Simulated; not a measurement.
Debugging a comparison of functionals at one structure of Sn, space group Fd-3m (unnamed code's Python interface).

The script, `xc.py`:
```python
"""One structure of Sn under several functionals."""

import dft as az
import pandas as pd

lattice = az.Lattice.of(
    [0.0, 3.2333428, 3.2333428],
    [3.2333428, 0.0, 3.2333428],
    [3.2333428, 3.2333428, 0.0],
)
sites = [
    ("Sn", [0.0, 0.0, 0.0]),
    ("Sn", [0.25, 0.25, 0.25]),
]
sn = az.Crystal(lattice=lattice)
for symbol, position in sites:
    sn = sn.atom(symbol, position)

calculation = (
    sn.calculation()
    .basis(35 * az.Ry)
    .kpoints(8)
    .occupations("fermi_dirac", width=0.1)
    .stress()
)

rows = []
for value in ["pbe", "pbesol", "r2scan"]:
    r = calculation.functional(value).run(threads=1).report
    rows.append((value, r["free_energy_ev"] / len(r["lattice"]["sites"]), r.n_iterations, sum(r["stress_gpa"][i][i] for i in range(3)) / 3, r["n_kpoints"]))

table = pd.DataFrame(rows, columns=["functional", "F/atom (eV)", "iterations", "P (GPa)", "k-points"])
print(table.round(5).to_string(index=False))
```

```console
$ python xc.py
Traceback (most recent call last):
  File "xc.py", line 30, in <module>
    rows.append((value, r["free_energy_ev"] / len(r["lattice"]["sites"]), r.n_iterations, sum(r["stress_gpa"][i][i] for i in range(3)) / 3, r["n_kpoints"]))
                                                                          ^^^^^^^^^^^^^^
AttributeError: 'dict' object has no attribute 'n_iterations'
```

Find the fault and give the corrected script.

The fault: the report is a dict and is read by key. Mended:

`xc.py`
```python
"""One structure of Sn under several functionals."""

import dft as az
import pandas as pd

lattice = az.Lattice.of(
    [0.0, 3.2333428, 3.2333428],
    [3.2333428, 0.0, 3.2333428],
    [3.2333428, 3.2333428, 0.0],
)
sites = [
    ("Sn", [0.0, 0.0, 0.0]),
    ("Sn", [0.25, 0.25, 0.25]),
]
sn = az.Crystal(lattice=lattice)
for symbol, position in sites:
    sn = sn.atom(symbol, position)

calculation = (
    sn.calculation()
    .basis(35 * az.Ry)
    .kpoints(8)
    .occupations("fermi_dirac", width=0.1)
    .stress()
)

rows = []
for value in ["pbe", "pbesol", "r2scan"]:
    r = calculation.functional(value).run(threads=1).report
    rows.append((value, r["free_energy_ev"] / len(r["lattice"]["sites"]), r["n_iterations"], sum(r["stress_gpa"][i][i] for i in range(3)) / 3, r["n_kpoints"]))

table = pd.DataFrame(rows, columns=["functional", "F/atom (eV)", "iterations", "P (GPa)", "k-points"])
print(table.round(5).to_string(index=False))
```

With that change:

```console
$ python xc.py
DeckWarning: basis.ecutwfc = 476.19925930478996 eV is below the records' recommended 500 eV, and the density's cutoff is lower with it unless basis.ecutrho_ratio is high enough to keep the records' density cutoff: compare with a run at a higher cutoff
functional  F/atom (eV)  iterations  P (GPa)  k-points
       pbe  -6024.17770           7  3.84195        29
    pbesol  -5949.74657           7  1.57640        29
    r2scan  -6038.62668           7  2.24130        29
```
(Warnings from the package without file and line.)

The cutoff lies under the one recommended for these potentials in some of the runs. Under the recommended cutoff a pressure can be off by several GPa, even in sign. Pressure is positive in compression. Total energies of different functionals can't be compared; pressures, moments and gaps at this one structure can. Timing: 11 s on 1 thread of Arm Neoverse V2, with other jobs on the host, peak memory 0.65 GiB.
